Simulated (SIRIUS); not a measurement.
The system is SiRu.

```
Ru Si
1.0
     2.91612    0.00000    0.00000
     0.00000    2.91612    0.00000
     0.00000    0.00000    2.91612
Ru Si
1 1
Direct
  0.00000 0.00000 0.00000
  0.50000 0.50000 0.50000
```

The cell comes from a database or a generator and needn't be the stable form of this composition.

| Quantity | Value |
| --- | --- |
| Program | SIRIUS 7.10.0 |
| Task | single point |
| Functional | PBEsol |
| Potentials or basis | PseudoDojo 0.4.1 PBEsol standard (scalar relativistic) |
| Cutoff | 1152 eV |
| Density cutoff | 4606 eV |
| k mesh | 9 × 9 × 9 |
| Occupations | fermi-dirac, width 0.05 eV |
| Spin | no spin polarisation |

On this cell: pressure -1.3 GPa; largest force zero by symmetry; band gap on the k mesh none (metal or under the smearing width).

The same run follows on a disturbed copy (atoms moved at random, drawn with an rms of 0.05 Å):

```
Ru Si
1.0
     2.91612    0.00000    0.00000
     0.00000    2.91612    0.00000
     0.00000    0.00000    2.91612
Ru Si
1 1
Direct
  0.99324 0.98727 0.99249
  0.49619 0.51272 0.50974
```

Problem. What does the disturbed cell give?

Solution. The energy (extrapolated to zero smearing) moves by +10.1 meV/atom; pressure -0.5 GPa; largest force 0.448 eV/Å; band gap on the k mesh none (metal or under the smearing width).

Forces in eV/Å, atoms in the order of the input:
```
Ru   0.043  0.368  0.251
Si  -0.043 -0.368 -0.251
```

Stress tensor (GPa, compression positive):
```
-0.46  0.17  0.11
 0.17 -0.62  0.98
 0.11  0.98 -0.53
```

Of two timed runs behind this (PBEsol single point; inputs of 2 atoms), the shorter took 28 s of wall time and the longer 4.5 min, on one thread of Arm Neoverse V2. The hosts were shared with other jobs, which can slow a run.
